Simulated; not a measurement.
Na₆S₂O₈ClF (Fm-3m) from a database structure, relaxed with r2SCAN: it is cubic, Fm-3m (No. 225); conventional cell a = 10.035 Å, 14.03 Å³ an atom. Around Na lie 1 F at 2.23 Å and 4 O at 2.41 Å and 1 Cl at 2.79 Å; around S lie 4 O at 1.48 Å; around Cl lie 6 Na at 2.79 Å; around O lie 1 S at 1.48 Å and 3 Na at 2.41 Å; around F lie 6 Na at 2.23 Å. The primitive cell holds 18 atoms in 252.62 Å³. Spin-unpolarised throughout; all numbers are computed.

Computed values: HSE06 (4×4×4) gives a least gap of 6.72 eV, with the direct gap within 0.05 eV of it. r2SCAN's ε∞ is 2.14.

**What is the density?** The cell holds 6 Na, 2 S, 1 Cl, 8 O, 1 F: M = 6×22.990 + 2×32.060 + 1×35.450 + 8×15.999 + 1×18.998 = 384.50 u in V = 252.62 Å³. ρ = 1.66054 × M/V = 1.66054 × 384.50/252.62 = 2.527 g/cm³, for the static r2SCAN lattice.

**At what wavelength does absorption set in by HSE06, excitons left aside?** λ = 1239.84 eV nm/E: 184 nm for the least gap. That lies in the ultraviolet, so by this gap the crystal is transparent to visible light.

**What refractive index and reflectivity at normal incidence follow, below the gap and above the phonons?** n = √2.14 = 1.463; R = ((n − 1)/(n + 1))² = (0.463/2.463)² = 3.5 % a face.

For a response run the program warns that the ground state's bands aren't all converged, so ε∞ carries an extra error.

Run times: 6 timed runs behind this (inputs of 18 atoms) took 11 to 99 s of wall time each (median 26 s), on one NVIDIA H100 GPU, with 4 threads of AMD EPYC 7R13 (Zen 3). Among them: r2SCAN single point, 12 s; r2SCAN relaxation, 25 s; HSE06 single point, 99 s. Each time covers all that its run computed. The hosts were shared, and the program was a development build.
